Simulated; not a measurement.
## LiCrO2

```
Li Cr O
1.0
     1.45050    0.83745    4.81037
    -1.45050    0.83745    4.81037
     0.00000   -1.67489    4.81037
Li Cr O
1 1 2
Cartesian
  0.0000 0.0000 0.0000
  0.0000 0.0000 7.2156
  0.0000 0.0000 3.4866
  0.0000 0.0000 10.9446
```

Atom numbers follow the list: Li1, Cr2, O3, O4.

The geometry is COD entry 1532839, unchecked; take it as a test cell.

Semilocal functionals without U often leave such compounds metallic or with too small a gap, and the real magnetic order may differ.

The magnetic state is the one reached from the start moments; no search over orders was made, so it needn't be the ground state.

Levels of theory: DFT, PBE, all-electron LAPW, scalar-relativistic; DFT, PBE, PAW with the program's default frozen-core files, scalar-relativistic.

For LAPW: a Γ-centred 16×16×16 k mesh, Fermi–Dirac smearing of 0.05 eV, basis error target 1 meV/atom, spin-polarised from start moments Cr2 3 μB. PAW takes a cutoff of 420 eV at this cell. The runs share mesh, smearing and spin set-up. Values come from LAPW unless marked.

```yaml
Pressure_at_this_cell: 5.02 GPa
Volume_per_atom: 8.76 Å³
```

(1) Give the computed value. Löwdin charges (with 0.15 e of the cell spilling out of the atomic basis, so their sizes and signs hang on that basis).

(2) Give the computed value. Stress xx, yy, zz (compression positive).

(3) Predict this quantity. Moments in the spheres.

(4) Moment of the cell: what does the calculation give?

(5) Give the computed value. Bader charges (from the PAW run).

(6) Give the computed value. Band gap.

(7) Give the computed value. Smallest direct gap on the path.

(8) Give the computed value. Largest force.

Answers

(1) Li1 0.72, Cr2 1.13, O3 -0.85 e.

(2) 6.69, 6.69, 1.68 GPa.

(3) Li1 0.00, Cr2 2.65, O3 0.05 μB.

(4) 3.00 μB.

(5) Li1 +0.89, Cr2 +1.69, O3 -1.29 e.

(6) 1.01 eV.

(7) 1.12 eV.

(8) 0.120 eV/Å on O3.

Run times: of two timed runs behind this (inputs of 4 atoms), the shorter needed 1.7 min of wall time and the longer 11 min, on one thread (processor not recorded). The program was a development build.
